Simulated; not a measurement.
**LiBH4: gradients before and after relaxing the atoms**

Start: a structure deposited in the COD.

```cif
data_LiBH4
_symmetry_space_group_name_H-M 'Ama2'
_symmetry_Int_Tables_number 40
_cell_length_a 6.4494
_cell_length_b 5.3070
_cell_length_c 5.2919
_cell_angle_alpha 90.000
_cell_angle_beta 90.000
_cell_angle_gamma 90.000
loop_
_atom_site_label
_atom_site_type_symbol
_atom_site_symmetry_multiplicity
_atom_site_Wyckoff_symbol
_atom_site_fract_x
_atom_site_fract_y
_atom_site_fract_z
Li Li 4 a 0.0000 0.0000 0.0000
B B 4 b 0.2500 0.2345 0.2505
H5 H 4 b 0.2500 0.2794 0.4755
H7 H 8 c 0.0962 0.8248 0.6474
H11 H 4 b 0.2500 0.0055 0.2454
```

One atom of each set is listed; the run and its k-mesh use a cell of 12 atoms with edges of 6.45, 3.75, 3.75 Å.

Method: Kohn–Sham DFT, PBE, plane waves and PAW, scalar-relativistic, 420 eV cutoff, Γ-centred 5×7×7 k-points, Fermi–Dirac smearing 0.02 eV.

The largest force at the start is 0.12 eV/Å. Relaxing the ions at fixed cell moves them by 0.012 Å at most (atom 7, H) and 0.008 Å rms.

| site | moved (Å) | first shell before | first shell after | V_zz before (10²¹ V/m²) | η before |
| --- | --- | --- | --- | --- | --- |
| Li | 0.009 | 8 H at 1.99–2.17 Å | 8 H at 1.99–2.17 Å | -0.034 | 0.33 |
| B | 0.006 | 4 H at 1.21–1.23 Å | 4 H at 1.21–1.22 Å | 0.24 | 0.75 |
| H5 | 0.005 | 1 B at 1.21 Å | 1 B at 1.21 Å | 1.77 | 0.12 |
| H7 | 0.012 | 1 B at 1.23 Å | 1 B at 1.22 Å | 1.65 | 0.14 |
| H11 | 0.001 | 1 B at 1.22 Å | 1 B at 1.21 Å | 1.77 | 0.08 |

Task: What are V_zz and η after the relaxation?

Result: 

```csv
site,V_zz after,η after,change of V_zz
Li,-0.035,0.16,0.00
B,0.25,0.71,+0.01
H5,1.83,0.12,+0.06
H7,1.70,0.14,+0.05
H11,1.82,0.07,+0.05
```

The largest change of V_zz is on H5, from 1.77 to 1.83. In per cent, |V_zz| changes by +3 on H (all sites that start above 0.5).

The lattice is static: at room temperature BH₄ may turn and average the couplings of its hydrogen.

Run times: of two timed runs behind this (inputs of 12 atoms), the shorter needed 11 s of wall time and the longer 24 s, on one thread of Intel Xeon Platinum 8259CL (Skylake/Cascade Lake). Launch command: `dft run input.yaml --threads 1 --pin off --max-ram 2560MiB --backend cpu --events-out ev --progress --plain --runs-dir out`. The hosts were shared, and the program was a development build.
